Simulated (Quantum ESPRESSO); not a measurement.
# KNbO3 (P4mm) in Quantum ESPRESSO: Hubbard U by linear response with PBEsol+U

Aim: the Hubbard U by linear response of KNbO3 with PBEsol+U.

Program: Quantum ESPRESSO 7.5. These are calculated values, not measurements. Logs are shortened: lines on timing, memory, paths and dates and some standing lists are left out, and cuts for length are marked.

### 1 The structure

Symmetry: P4mm, No. 99, tetragonal system. The conventional cell has a = 3.996 Å, b = 3.996 Å, c = 4.063 Å, α = 90.00°, β = 90.00°, γ = 90.00°. Nb (site symmetry 4mm) has 5 O at 1.85 to 2.00 Å as nearest neighbours. K (site symmetry 4mm) has 12 O at 2.79 to 2.91 Å as nearest neighbours. O (site symmetry 2mm) has 2 Nb at 2.00 Å as nearest neighbours. O (site symmetry 4mm) has 1 Nb at 1.85 Å as nearest neighbours.

Measurements of this composition are mostly on another form, of space group No. 38.

### 2 Hubbard U by linear response, PBEsol+U

pw.in

```
&CONTROL
  calculation = 'scf'
  prefix = 'pwscf'
  outdir = './tmp'
  pseudo_dir = './pseudo'
  tprnfor = .true.
  tstress = .true.
  disk_io = 'low'
/
&SYSTEM
  ibrav = 0
  celldm(1) = 8
  nat = 5
  ntyp = 3
  ecutwfc = 45
  ecutrho = 360
  nbnd = 31
  occupations = 'smearing'
  smearing = 'fd'
  degauss = 0.00367493
/
&ELECTRONS
  conv_thr = 1d-09
  electron_maxstep = 120
  mixing_beta = 0.3
/
ATOMIC_SPECIES
Nb    92.9064 nb_pbesol_v1.uspp.F.UPF
K     39.0983 k_pbesol_v1.4.uspp.F.UPF
O     15.9990 o_pbesol_v1.2.uspp.F.UPF
CELL_PARAMETERS alat
  0.9439181992506   0.0000000000000   0.0000000000000
  0.0000000000000   0.9439181992506   0.0000000000000
  0.0000000000000   0.0000000000000   0.9597446555443
ATOMIC_POSITIONS crystal
Nb     0.5000000000    0.5000000000    0.5000000000
K      0.0000000000    0.0000000000    0.0180000000
O      0.0000000000    0.5000000000    0.5400000000
O      0.5000000000    0.0000000000    0.5400000000
O      0.5000000000    0.5000000000    0.0440000000
K_POINTS automatic
4 4 4 0 0 0
HUBBARD {atomic}
U Nb-4d 8.0
```

scf2.in

```
&CONTROL
  calculation = 'scf'
  prefix = 'pwscf'
  outdir = './tmp'
  pseudo_dir = './pseudo'
  tprnfor = .true.
  tstress = .true.
  disk_io = 'low'
/
&SYSTEM
  ibrav = 0
  celldm(1) = 8
  nat = 5
  ntyp = 3
  ecutwfc = 45
  ecutrho = 360
  nbnd = 31
  occupations = 'fixed'
/
&ELECTRONS
  conv_thr = 1d-13
  electron_maxstep = 120
  mixing_beta = 0.3
  startingpot = 'file'
  startingwfc = 'file'
/
ATOMIC_SPECIES
Nb    92.9064 nb_pbesol_v1.uspp.F.UPF
K     39.0983 k_pbesol_v1.4.uspp.F.UPF
O     15.9990 o_pbesol_v1.2.uspp.F.UPF
CELL_PARAMETERS alat
  0.9439181992506   0.0000000000000   0.0000000000000
  0.0000000000000   0.9439181992506   0.0000000000000
  0.0000000000000   0.0000000000000   0.9597446555443
ATOMIC_POSITIONS crystal
Nb     0.5000000000    0.5000000000    0.5000000000
K      0.0000000000    0.0000000000    0.0180000000
O      0.0000000000    0.5000000000    0.5400000000
O      0.5000000000    0.0000000000    0.5400000000
O      0.5000000000    0.5000000000    0.0440000000
K_POINTS automatic
4 4 4 0 0 0
HUBBARD {atomic}
U Nb-4d 8.0
```

hp.in

```
&INPUTHP
  prefix = 'pwscf'
  outdir = './tmp'
  nq1 = 2
  nq2 = 2
  nq3 = 2
  conv_thr_chi = 1d-06
  niter_max = 80
  iverbosity = 1
  alpha_mix(1) = 0.3
/
```

Potentials or basis: GBRV 1.5 PBEsol.

Started as:

```bash
$ OMP_NUM_THREADS=1 mpirun -n 4 pw.x -nk 2 -in pw.in > pw.out
$ OMP_NUM_THREADS=1 mpirun -n 4 pw.x -nk 2 -in scf2.in > scf2.out
$ OMP_NUM_THREADS=1 mpirun -n 4 hp.x -nk 2 -in hp.in > hp.out
```

pw.out:

```text
This program is part of the open-source Quantum ESPRESSO suite
     for quantum simulation of materials; please cite
[... 6 lines left out ...]
     using ibrav=0 with symmetry is DISCOURAGED, use correct ibrav instead

     K-points division:     npool     =       2
     Subspace diagonalization in iterative solution of the eigenvalue problem:
     a serial algorithm will be used

     --------------------
     sticks:   dense  smooth     PW     G-vecs:    dense   smooth      PW
     Min         808     402    120                25234     8902    1496
     Max         809     403    121                25237     8903    1499
     Sum        1617     805    241                50471    17805    2995

     Using Slab Decomposition

     bravais-lattice index     =            0
     lattice parameter (alat)  =       8.0000  a.u.
     unit-cell volume          =     437.8188 (a.u.)^3
     number of atoms/cell      =            5
     number of atomic types    =            3
     number of electrons       =        40.00
     number of Kohn-Sham states=           31
     kinetic-energy cutoff     =      45.0000  Ry
     charge density cutoff     =     360.0000  Ry
     scf convergence threshold =      1.0E-09
     mixing beta               =       0.3000
     number of iterations used =            8  plain     mixing
     Exchange-correlation= SLA  PW   PSX  PSC
                           (   1   4  10   8   0   0   0)
     Hubbard projectors: atomic
     Hubbard parameters of DFT+U (Dudarev formulation) in eV:
     U(Nb-4d) =  8.0000

     Internal variables: lda_plus_u =T, lda_plus_u_kind = 0

     Internal variables: orbital_resolved =F, hub_pot_fix =F, apply_U = F

     celldm(1)=   8.000000  celldm(2)=   0.000000  celldm(3)=   0.000000
     celldm(4)=   0.000000  celldm(5)=   0.000000  celldm(6)=   0.000000

     crystal axes: (cart. coord. in units of alat)
               a(1) = (   0.943918   0.000000   0.000000 )
               a(2) = (   0.000000   0.943918   0.000000 )
               a(3) = (   0.000000   0.000000   0.959745 )

     reciprocal axes: (cart. coord. in units 2 pi/alat)
               b(1) = (  1.059414  0.000000  0.000000 )
               b(2) = (  0.000000  1.059414  0.000000 )
               b(3) = (  0.000000  0.000000  1.041944 )

     PseudoPot. # 1 for Nb read from file:
     nb_pbesol_v1.uspp.F.UPF
     Pseudo is Ultrasoft + core correction, Zval = 13.0
     Generated by new atomic code, or converted to UPF format
     Using radial grid of  887 points,  6 beta functions with:
                l(1) =   0
                l(2) =   0
                l(3) =   1
                l(4) =   1
                l(5) =   2
                l(6) =   2
     Q(r) pseudized with  6 coefficients,  rinner =    1.000   1.000   1.000
                                                       1.000   1.000

     PseudoPot. # 2 for K  read from file:
     k_pbesol_v1.4.uspp.F.UPF
     Pseudo is Ultrasoft + core correction, Zval =  9.0
     Generated by new atomic code, or converted to UPF format
     Using radial grid of  841 points,  6 beta functions with:
                l(1) =   0
                l(2) =   0
                l(3) =   1
                l(4) =   1
                l(5) =   2
                l(6) =   2
     Q(r) pseudized with  6 coefficients,  rinner =    1.500   1.500   1.500
                                                       1.500   1.500

     PseudoPot. # 3 for O  read from file:
     o_pbesol_v1.2.uspp.F.UPF
     Pseudo is Ultrasoft + core correction, Zval =  6.0
     Generated by new atomic code, or converted to UPF format
     Using radial grid of  737 points,  5 beta functions with:
                l(1) =   0
                l(2) =   0
                l(3) =   1
                l(4) =   1
                l(5) =   2
     Q(r) pseudized with  8 coefficients,  rinner =    0.900   0.900   0.900
                                                       0.900   0.900

     atomic species   valence    mass     pseudopotential
     Nb               13.00    92.90640     Nb( 1.00)
     K                 9.00    39.09830     K ( 1.00)
     O                 6.00    15.99900     O ( 1.00)

      8 Sym. Ops. (no inversion) found

   Cartesian axes

     site n.     atom                  positions (alat units)
         1        Nb     tau(   1) = (   0.4719591   0.4719591   0.4798723  )
         2        K      tau(   2) = (   0.0000000   0.0000000   0.0172754  )
         3        O      tau(   3) = (   0.0000000   0.4719591   0.5182621  )
         4        O      tau(   4) = (   0.4719591   0.0000000   0.5182621  )
         5        O      tau(   5) = (   0.4719591   0.4719591   0.0422288  )

     number of k points=    18  Fermi-Dirac smearing, width (Ry)=  0.0037
                       cart. coord. in units 2pi/alat
        k(    1) = (   0.0000000   0.0000000   0.0000000), wk =   0.0312500
        k(    2) = (   0.0000000   0.0000000   0.2604860), wk =   0.0625000
        k(    3) = (   0.0000000   0.0000000  -0.5209719), wk =   0.0312500
        k(    4) = (   0.0000000   0.2648535   0.0000000), wk =   0.1250000
        k(    5) = (   0.0000000   0.2648535   0.2604860), wk =   0.2500000
        k(    6) = (   0.0000000   0.2648535  -0.5209719), wk =   0.1250000
[... 10 lines left out ...]
        k(   17) = (  -0.5297069  -0.5297069   0.2604860), wk =   0.0625000
        k(   18) = (  -0.5297069  -0.5297069  -0.5209719), wk =   0.0312500

     Dense  grid:    50471 G-vectors     FFT dimensions: (  45,  45,  48)

     Smooth grid:    17805 G-vectors     FFT dimensions: (  36,  36,  36)

     Check: negative core charge=   -0.000002

     Initial potential from superposition of free atoms

     starting charge      39.4938, renormalised to      40.0000

     STARTING HUBBARD OCCUPATIONS:

     =================== HUBBARD OCCUPATIONS ===================
     ------------------------ ATOM    1 ------------------------
     Tr[ns(  1)] =   4.00000
     eigenvalues:
       0.400  0.400  0.400  0.400  0.400
     eigenvectors (columns):
       1.000  0.000  0.000  0.000  0.000
       0.000  1.000  0.000  0.000  0.000
       0.000  0.000  1.000  0.000  0.000
       0.000  0.000  0.000  1.000  0.000
       0.000  0.000  0.000  0.000  1.000
     occupation matrix ns (before diag.):
       0.400  0.000  0.000  0.000  0.000
       0.000  0.400  0.000  0.000  0.000
       0.000  0.000  0.400  0.000  0.000
       0.000  0.000  0.000  0.400  0.000
       0.000  0.000  0.000  0.000  0.400

     Number of occupied Hubbard levels =    4.0000

     Atomic wfc used for Hubbard projectors are NOT orthogonalized

     Starting wfcs are   33 randomized atomic wfcs

     Self-consistent Calculation

     iteration #  1     ecut=    45.00 Ry     beta= 0.30
     Davidson diagonalization with overlap
     ethr =  1.00E-02,  avg # of iterations =  7.5

     =================== HUBBARD OCCUPATIONS ===================
     ------------------------ ATOM    1 ------------------------
     Tr[ns(  1)] =   3.55072
     eigenvalues:
       0.267  0.280  0.280  0.473  0.475
     eigenvectors (columns):
      -0.000  0.000  0.000  0.000  1.000
      -0.000  0.715  0.699 -0.000 -0.000
      -0.000  0.699 -0.715 -0.000 -0.000
       0.000 -0.000 -0.000 -1.000  0.000
       1.000  0.000 -0.000  0.000  0.000
     occupation matrix ns (before diag.):
       0.475 -0.000 -0.000  0.000  0.000
      -0.000  0.280 -0.000  0.000  0.000
      -0.000 -0.000  0.280  0.000  0.000
       0.000  0.000  0.000  0.473 -0.000
       0.000  0.000  0.000 -0.000  0.267
[... 87 lines left out ...]
     total energy              =    -271.32683491 Ry
     estimated scf accuracy    <          1.7E-09 Ry

     iteration # 14     ecut=    45.00 Ry     beta= 0.30
     Davidson diagonalization with overlap
     ethr =  4.37E-12,  avg # of iterations =  2.7

     End of self-consistent calculation

     =================== HUBBARD OCCUPATIONS ===================
     ------------------------ ATOM    1 ------------------------
     Tr[ns(  1)] =   5.36532
     eigenvalues:
       0.456  0.485  0.485  0.628  0.628
     eigenvectors (columns):
      -0.000  0.000  0.000  0.000  1.000
      -0.000  0.632  0.775 -0.000 -0.000
      -0.000  0.775 -0.632 -0.000 -0.000
       0.000 -0.000 -0.000 -1.000  0.000
       1.000  0.000 -0.000  0.000  0.000
     occupation matrix ns (before diag.):
       0.628 -0.000 -0.000  0.000  0.000
      -0.000  0.485 -0.000  0.000  0.000
      -0.000 -0.000  0.485  0.000  0.000
       0.000  0.000  0.000  0.628 -0.000
       0.000  0.000  0.000 -0.000  0.456
[... 52 lines left out ...]
          k = 0.0000-0.5297 0.2605 (  2218 PWs)   bands (ev):

   -46.4396 -22.7323 -22.6883 -22.5476 -18.9422  -9.0115  -8.4137  -7.4481
    -2.5665  -2.5386  -2.5197   2.7941   4.3546   4.4436   5.5144   5.7109
     6.6171   6.7570   6.7591   7.4994  11.6438  12.6044  12.9334  14.3570
    16.8289  17.6950  18.0681  18.1726  19.0893  19.4608  19.8805

          k = 0.0000-0.5297-0.5210 (  2216 PWs)   bands (ev):

   -46.4402 -22.7822 -22.6847 -22.5455 -18.9325  -8.9828  -7.6841  -7.4783
    -2.6124  -2.5779  -2.4960   2.4762   3.2099   3.7946   5.1487   5.5866
     6.7706   6.7747   6.7994   8.0044  12.6142  12.6228  13.4786  14.6055
    17.8728  18.3688  18.4028  19.6870  19.7449  19.8089  20.1213

          k = 0.2649 0.2649 0.0000 (  2239 PWs)   bands (ev):

   -46.4332 -22.6728 -22.6288 -22.6228 -18.9482  -9.0430  -8.3144  -8.1913
    -2.6105  -2.5521  -2.4973   4.1463   4.5642   5.1887   5.6518   5.9252
     6.2602   6.8101   7.0486   7.5752  11.2644  11.5227  12.1144  14.0831
    16.2456  16.5578  17.3593  17.5633  18.9542  19.2400  19.4548
[... 22 lines left out ...]
          k = 0.2649-0.5297 0.2605 (  2230 PWs)   bands (ev):

   -46.4320 -22.7293 -22.6844 -22.6201 -18.9304  -8.4151  -8.2445  -7.4409
    -2.6805  -2.6338  -2.5458   2.7473   4.1004   4.4530   4.7451   4.8612
     5.4064   7.2573   7.4465   7.7489  12.1237  12.9384  13.0533  16.0431
    17.1783  17.7481  17.9608  18.6132  18.6657  19.5433  20.4912

          k = 0.2649-0.5297-0.5210 (  2248 PWs)   bands (ev):

   -46.4307 -22.7792 -22.6815 -22.6177 -18.9300  -8.2449  -7.6438  -7.4380
    -2.7250  -2.6928  -2.6541   2.4853   3.0769   4.0953   4.4115   4.9148
     5.0879   7.5438   7.7118   8.0228  12.9181  13.0515  13.5344  16.5415
    17.5847  17.8471  17.9695  18.9709  19.0256  19.5798  20.3781

          k =-0.5297-0.5297 0.0000 (  2216 PWs)   bands (ev):

   -46.4396 -22.6838 -22.6838 -22.6670 -18.9096  -9.0362  -7.4732  -7.4732
    -2.6142  -2.6142  -2.4953   2.4292   3.2246   4.0225   5.3410   5.3410
     6.5867   6.6362   6.6362   8.2387  12.6226  12.6226  13.6268  14.0705
    17.9606  18.5216  18.6779  19.5011  19.5012  20.0268  20.0274

          k =-0.5297-0.5297 0.2605 (  2264 PWs)   bands (ev):

   -46.4308 -22.7263 -22.6813 -22.6813 -18.9186  -8.3658  -7.4366  -7.4366
    -2.7240  -2.7240  -2.6380   2.4354   3.1021   4.2907   4.7226   4.7325
     4.7325   7.4819   7.4819   8.2558  13.0152  13.0152  13.6635  16.0916
    17.8931  17.9496  17.9496  18.6685  18.9313  19.8118  20.4305

          k =-0.5297-0.5297-0.5210 (  2272 PWs)   bands (ev):

   -46.4271 -22.7762 -22.6790 -22.6790 -18.9275  -7.6138  -7.3996  -7.3996
    -2.8327  -2.8327  -2.7723   2.4416   2.5120   3.7051   4.3909   4.3909
     4.5560   8.0397   8.0397   8.2731  13.5836  13.5836  13.6945  16.6956
    17.0026  17.0026  18.6588  18.7601  19.0001  20.1818  20.2748

     the Fermi energy is     9.2152 ev

!    total energy              =    -271.32683492 Ry
     estimated scf accuracy    <          6.4E-10 Ry
     smearing contrib. (-TS)   =      -0.00000000 Ry
     internal energy E=F+TS    =    -271.32683492 Ry

     The total energy is F=E-TS. E is the sum of the following terms:
     one-electron contribution =     -76.09368146 Ry
     hartree contribution      =      58.37542072 Ry
     xc contribution           =     -48.88387017 Ry
     ewald contribution        =    -205.43889954 Ry
     Hubbard energy            =       0.71419553 Ry

     convergence has been achieved in  14 iterations

     Forces acting on atoms (cartesian axes, Ry/au):

     atom    1 type  1   force =     0.00000000    0.00000000    0.00460872
     atom    2 type  2   force =     0.00000000    0.00000000   -0.00173822
     atom    3 type  3   force =     0.00000000    0.00000000   -0.00148013
     atom    4 type  3   force =     0.00000000    0.00000000   -0.00148013
     atom    5 type  3   force =     0.00000000    0.00000000    0.00008976

     Total force =     0.005353     Total SCF correction =     0.000033

     Computing stress (Cartesian axis) and pressure

          total   stress  (Ry/bohr**3)                   (kbar)     P=      -43.07
  -0.00034847   0.00000000   0.00000000          -51.26        0.00        0.00
   0.00000000  -0.00034847   0.00000000            0.00      -51.26        0.00
   0.00000000   0.00000000  -0.00018135            0.00        0.00      -26.68

=------------------------------------------------------------------------------=
   JOB DONE.
=------------------------------------------------------------------------------=
```

Wall time 3.4 min (4 MPI ranks of Intel Xeon Platinum 8488C (Sapphire Rapids), shared host); peak memory 0.48 GiB.

Results:

| Property | Result |
| --- | --- |
| Free energy | -3691.5897 eV |
| Pressure | -4.3 GPa |
| Largest force | 0.118 eV/Å |
| Band gap on the k mesh | 1.85 eV, indirect (least direct gap 2.72 eV) |
| Hubbard U from linear response | 2.39 eV |

Forces in eV/Å, atoms in the order of the input:
```
Nb   0.000  0.000  0.118
K    0.000  0.000 -0.045
O    0.000  0.000 -0.038
O    0.000  0.000 -0.038
O    0.000  0.000  0.002
```

Levels at points of the mesh, in eV from the valence-band top:
| k point | band 16 | band 17 | band 18 | band 19 | band 20 | band 21 | band 22 | band 23 | band 24 | band 25 |
| --- | --- | --- | --- | --- | --- | --- | --- | --- | --- | --- |
| (0.00, 0.00, 0.00) | -1.63 | -1.22 | -1.13 | -0.87 | -0.87 | 1.85 | 2.30 | 2.30 | 5.00 | 5.15 |
| (0.00, 0.00, -0.50) | -2.08 | -2.08 | -1.65 | -0.86 | -0.86 | 1.96 | 4.31 | 4.31 | 5.05 | 7.65 |
| (0.00, -0.50, 0.00) | -2.25 | -2.14 | -1.63 | -1.54 | -1.24 | 2.39 | 4.31 | 4.33 | 5.10 | 7.33 |
| (0.00, -0.50, -0.50) | -2.69 | -1.50 | -1.50 | -1.47 | -0.27 | 4.34 | 4.35 | 5.21 | 6.33 | 9.60 |
| (-0.50, -0.50, 0.00) | -2.93 | -1.69 | -1.64 | -1.64 | -0.03 | 4.35 | 4.35 | 5.35 | 5.80 | 9.69 |
| (-0.50, -0.50, -0.50) | -3.88 | -3.72 | -0.23 | -0.23 | 0.00 | 5.31 | 5.31 | 5.42 | 8.42 | 8.73 |

Eigenvalues of the final occupation matrices:
| site | spin | trace | eigenvalues |
| --- | --- | --- | --- |
| Nb 1 4d | each | 2.68 | 0.46 0.49 0.49 0.63 0.63 |

Hubbard U from linear response:
| site | manifold | U (eV) |
| --- | --- | --- |
| 1 | Nb-4d | 2.39 |
On the first site the bare response is -0.507 and the screened one -0.229 eV⁻¹.

A k mesh can miss the band edges.
